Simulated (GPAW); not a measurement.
SiO2:

```
CELL_PARAMETERS angstrom
4.23317 0.00000 0.00000
0.00000 4.23317 0.00000
0.00000 0.00000 2.69349
ATOMIC_POSITIONS crystal
Si 0.00000 0.00000 0.00000
Si 0.50000 0.50000 0.50000
O 0.80684 0.19316 0.50000
O 0.30684 0.30684 0.00000
O 0.19316 0.80684 0.50000
O 0.69316 0.69316 0.00000
```

The cell comes from a database or a generator and needn't be the stable form of this composition.

```yaml
Program: GPAW 26.7.0
Task: relaxation of cell and atoms
Functional: PBEsol
Dispersion: D3(BJ)+ATM
Potentials_or_basis: PAW data sets generated in the run's folder for this functional
Cutoff: 800 eV
Basis: pw
k_mesh: 5 × 5 × 7
Occupations: fermi-dirac, width 0.05 eV
Spin: no spin polarisation
```

At the start: pressure -5.7 GPa; volume 8.04 Å³/atom.

How do energy, volume and symmetry change on relaxing?

Over 8 steps the energy falls by 3.1 meV/atom and the volume is 7.87 Å³/atom (-2.1 %); space group P4_2/mnm (No. 136, to 0.05 Å).

The path:
```csv
step,energy change (eV),largest force (eV/Å),pressure (GPa),volume (Å³)
1,0.0000,0.0580,-5.65,48.27
2,-0.0033,0.0471,-5.13,48.17
3,-0.0171,0.0359,0.08,47.27
4,-0.0173,0.0174,0.02,47.28
5,-0.0178,0.0420,0.10,47.28
6,-0.0181,0.0530,0.16,47.27
7,-0.0185,0.0423,0.17,47.24
8,-0.0186,0.0162,0.08,47.24
```

Final structure:
```xyz
6
Lattice="4.1925 0.0000 0.0000 0.0000 4.1925 0.0000 0.0000 0.0000 2.6873" Properties=species:S:1:pos:R:3 pbc="T T T"
Si    0.0000    0.0000    0.0000
Si    2.0963    2.0963    1.3437
O     3.3777    0.8149    1.3437
O     1.2814    1.2814    0.0000
O     0.8149    3.3777    1.3437
O     2.9111    2.9111    0.0000
```

Caveat: the real-space grid changes only in steps as the cell moves.

Timing: the GPAW run behind this (6 atoms in its input) took 10 min of wall time on one thread of Intel Xeon at 2.5 GHz (Skylake/Cascade Lake). The host was shared, so the time is rough.
